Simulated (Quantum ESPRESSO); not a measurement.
# HfS2: dielectric tensor with PBE

The system is HfS2.

```xyz
3
Lattice="3.6397 0.0000 0.0000 -1.8198 3.1520 0.0000 0.0000 0.0000 6.0556" Properties=species:S:1:pos:R:3 pbc="T T T"
Hf    0.0000    0.0000    0.0000
S     0.0000    2.1014    1.4294
S     1.8198    1.0507    4.6262
```

The cell is a database's computed one.

```
Program             : Quantum ESPRESSO 7.5
Task                : dielectric tensor
Functional          : PBE
Potentials or basis : PseudoDojo 0.4.1 SR PBE standard
Cutoff              : 789 eV
Density cutoff      : 3157 eV
k mesh              : 8 × 8 × 4, shifted
Occupations         : fermi-dirac, width 0.05 eV
Spin                : no spin polarisation
Mixing beta         : 0.5
Most SCF iterations : 120
SCF threshold       : 6e-10 Ry
```

```
Pressure                                : 1.7 GPa
Largest force                           : 0.196 eV/Å
Electronic dielectric tensor (diagonal) : 10.11, 10.11, 4.53
Born charges (mean of the diagonal)     : Hf +5.12; S -2.59 e
```

Forces in eV/Å, atoms in the order of the input:
```
Hf   0.000  0.000  0.000
S    0.000  0.000  0.196
S    0.000  0.000 -0.196
```

Stress tensor (GPa, compression positive):
```
1.44 0.00 0.00
0.00 1.44 0.00
0.00 0.00 2.27
```

Levels at points of the mesh, in eV from the valence-band top:
```tsv
k point	band 8	band 9	band 10	band 11	band 12	band 13	band 14	band 15	band 16	band 17
(0.00, 0.00, 0.12)	-2.69	-2.69	-0.23	0.00	0.00	2.10	2.10	2.85	5.68	5.68
```

Electronic dielectric tensor:
```
10.11  0.00  0.00
 0.00 10.11  0.00
 0.00  0.00  4.53
```

Born effective charge tensors (e):
atom 1, Hf
```
6.82 0.00 0.00
0.00 6.82 0.00
0.00 0.00 1.73
```
atom 2, S
```
-3.46  0.00  0.00
 0.00 -3.46  0.00
 0.00  0.00 -0.86
```
atom 3, S
```
-3.46  0.00  0.00
 0.00 -3.46  0.00
 0.00  0.00 -0.86
```

Run time: 16 min on 1 thread of Intel(R) Xeon(R) Processor @ 2.50GHz (Skylake/Cascade Lake), on a shared host, peak memory 0.11 GiB.

Caveat: the mesh is thin for the dielectric tensor, Born charges and intensities, which usually come out too large; the Born charges break their sum rule by 0.06 e, a sign of too thin a mesh; this functional lacks dispersion, which binds the layers, so the pressure and a relaxed spacing across them are unreliable. Spin-orbit coupling is left out, which matters for the levels of Hf.
